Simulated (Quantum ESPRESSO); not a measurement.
BiClO:

```
CELL_PARAMETERS angstrom
3.88551 0.00000 0.00000
0.00000 3.88551 0.00000
0.00000 0.00000 7.34890
ATOMIC_POSITIONS crystal
Bi 0.00000 0.50000 0.67096
Bi 0.50000 0.00000 0.32904
Cl 0.50000 0.00000 0.85280
Cl 0.00000 0.50000 0.14720
O 0.50000 0.50000 0.50000
O 0.00000 0.00000 0.50000
```

Base run:

| Property | Result |
| --- | --- |
| Program | Quantum ESPRESSO 7.5 |
| Functional | PBEsol |
| Potentials or basis | PseudoDojo 0.4.1 SR PBEsol standard |
| Cutoff | 1143 eV |
| Density cutoff | 4572 eV |
| k mesh | 4 × 4 × 2, shifted |
| Occupations | fermi-dirac, width 0.05 eV |
| Spin | no spin polarisation |

Its results: pressure 0.2 GPa; largest force 0.189 eV/Å; electronic dielectric tensor (diagonal) 6.69, 6.69, 5.24.

Task: After a change of settings the same cell gave: pressure -2.8 GPa; largest force 0.109 eV/Å; electronic dielectric tensor (diagonal) 6.75, 6.75, 5.29. Which change was it?
A. functional from PBEsol to WC; potentials or basis from PseudoDojo 0.4.1 SR PBEsol standard to PseudoDojo 0.4.1 SR PBE standard
B. functional from PBEsol to LDA; potentials or basis from PseudoDojo 0.4.1 SR PBEsol standard to PseudoDojo 0.4.1 SR LDA standard
C. functional from PBEsol to AM05; potentials or basis from PseudoDojo 0.4.1 SR PBEsol standard to PseudoDojo 0.4.1 SR PBE standard
D. functional from PBEsol to BLYP; potentials or basis from PseudoDojo 0.4.1 SR PBEsol standard to PseudoDojo 0.4.1 SR PBE standard

Result: B.

Timing: 5 timed runs behind this (inputs of 6 atoms) took 13 to 15 min of wall time each (median 14 min), on one thread of Intel Xeon at 2.5 GHz (Skylake/Cascade Lake). The hosts were shared with other jobs.
